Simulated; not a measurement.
# KNi2S2

Method: r²SCAN, scalar-relativistic; collinear spin; PAW, 500 eV, 10×10×10 k-mesh, Gaussian smearing of 0.05 eV. The datasets are the program's generated set soft_2.

```xyz
5
Lattice="-1.8528 1.8528 6.5734 1.8528 -1.8528 6.5734 1.8528 1.8528 -6.5734" Properties=species:S:1:pos:R:3 pbc="T T T"
K     0.0000    0.0000    0.0000
Ni    0.0000    1.8528    3.2867
Ni    1.8528    0.0000    3.2867
S     0.0000    0.0000    4.6174
S     0.0000    0.0000    8.5293
```

The chain of runs began from a cell as deposited in COD, expanded in volume.

Magnetic state: ferromagnetic, site spin moments Ni 1.09; S 0.23 μB.

The run above is the reference. The same cell was run again with other input settings; several of them aren't fit for production, so the rows show the settings' effect and aren't properties of the material.

| keys changed | outcome | ΔE (meV/atom) | P (GPa) | gap on the mesh (eV) | cell moment (μB) | largest force component (eV/Å) | SCF iterations | rough core-seconds | new warnings |
| --- | --- | --- | --- | --- | --- | --- | --- | --- | --- |
| none (reference) | converged | 0.0 | 0.0 | metal | 2.79 | 0.007 | – | – | – |
| scf.occupations.method: "gaussian" → "methfessel_paxton"; scf.occupations.width: 0.05 → 0.01; basis.ecutwfc: 500 → "18.4 Ry" | converged | 954.3 | 2.1 | metal | 2.77 | 0.193 | 17 | 80 | cutoff below recommended |
| kpoints.mp_grid.grid: [10, 10, 10] → [3, 3, 3]; scf.eigensolver.kind: "davidson"; basis.precision: "f64" | converged | 7.6 | -0.3 | metal | 2.56 | 0.093 | 20 | 40 | – |
| basis.ecutwfc: 500 → "400 eV" | converged | 4.0 | 0.0 | metal | 2.78 | 0.010 | 18 | 110 | cutoff below recommended |

ΔE is the energy with the smearing extrapolated to zero. It is left out where the change alters the Hamiltonian or the spin treatment. The varied runs start from atomic densities (corrected by the program's trained start where that serves), with the default search for lower states unless a row changes it, while the reference went on from a saved state, so a magnet may end in another state whatever the setting.

Problem. What happens with these changes: basis.ecutwfc: 500 → "800 eV"; kpoints.mp_grid.shift: [0.5, 0.5, 0.5]?

Solution. outcome converged, ΔE (meV/atom) -1.8, P (GPa) 0.0, gap on the mesh (eV) metal, cell moment (μB) 2.79, largest force component (eV/Å) 0.004, SCF iterations 19, rough core-seconds 300.

1 further run (cut off, refused for memory, with changed atoms or starts, or in doubt) is left out.

Of the reference: The run wasn't fully tested for a lower electronic state. Site moments are of spin, integrated over atomic spheres. No antiparallel order was tried.

Hardware for the timed runs behind this: 4 threads of Arm Neoverse V2. The hosts were shared with other jobs. The program was a development build.
